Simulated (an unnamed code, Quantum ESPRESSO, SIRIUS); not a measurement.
# NiS: programs and potentials compared

```
Ni S
1.0
     3.42500    0.00000    0.00000
    -1.71250    2.96614    0.00000
     0.00000    0.00000    5.34000
Ni S
2 2
Cartesian
  0.0000 0.0000 2.6700
  0.0000 0.0000 0.0000
  1.7125 0.9887 4.0050
  0.0000 1.9774 1.3350
```

Alike in all runs: task band structure; functional PBEsol; k mesh 9 × 9 × 5; occupations fermi-dirac, width 0.05 eV; collinear spin, ferromagnetic start; no spin-orbit coupling. Pressure is positive in compression and, in plane waves, holds the error of the finite cutoff, which the unnamed code's Pulay term estimates and takes out.

```tsv
program and potentials	plane-wave cutoff (eV)	notes	pressure (GPa)	net moment per atom (μB)
SIRIUS, all-electron FP-LAPW, apw+lo standard	-	-	-	0.00
Quantum ESPRESSO, GBRV 1.5 PBEsol	612	-	-8.38	0.00
unnamed code, all-electron LAPW, scalar-relativistic	-	-	?	?
unnamed code, PAW datasets made for the crystal	300	-	-8.45	0.00
Quantum ESPRESSO, PseudoDojo 0.4.1 SR PBEsol standard	1333	-	-8.56	0.00
```

**Question.** Estimate from the other rows what the run with the unnamed code, all-electron LAPW, scalar-relativistic gave.

**Answer.** Pressure -8.44 GPa; net moment per atom 0.00 μB. The other rows, which needn't bracket it: pressure -8.56 to -8.38; net moment per atom 0.00.

The unnamed code was a development build. Quantum ESPRESSO was version 7.5.
